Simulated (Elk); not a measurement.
## GaN in Elk: the effect of functional

Crystal: GaN.

```
Ga N
1.0
     0.00000    2.13524    2.13524
     2.13524    0.00000    2.13524
     2.13524    2.13524    0.00000
Ga N
1 1
Direct
  0.00000 0.00000 0.00000
  0.50000 0.50000 0.50000
```

Measurements of this composition are mostly on another form, of space group No. 186.

Alike in all runs:

| Item | Value |
| --- | --- |
| Program | Elk 11.2.3 (patched build) |
| Task | band structure |
| Potentials or basis | APW+lo |
| rgkmax | 8 |
| k mesh | 11 × 11 × 11 |
| Occupations | fermi-dirac, width 0.05 eV |
| Spin | no spin polarisation |

```csv
functional,gap on the mesh (eV)
LDA,?
PBEsol,0.48
TB-mBJ,2.34
```

What does the run with functional LDA give?

gap on the mesh 0.34 eV.

Caveats: the mesh misses the band edges, which the band path finds closer together; some core charge leaks from the spheres; this is a model potential without an energy functional, so only levels have meaning (some runs).

Wall-clock times with 2 atoms in the input: LDA band structure, 14 s; PBEsol band structure, 14 s; TB-mBJ band structure, 75 s. They ran on 2 threads of Arm Neoverse V2. Launch command: `OMP_NUM_THREADS=2 elk`. The times give a sense of scale, and aren't a controlled comparison. The hosts were shared with other jobs.
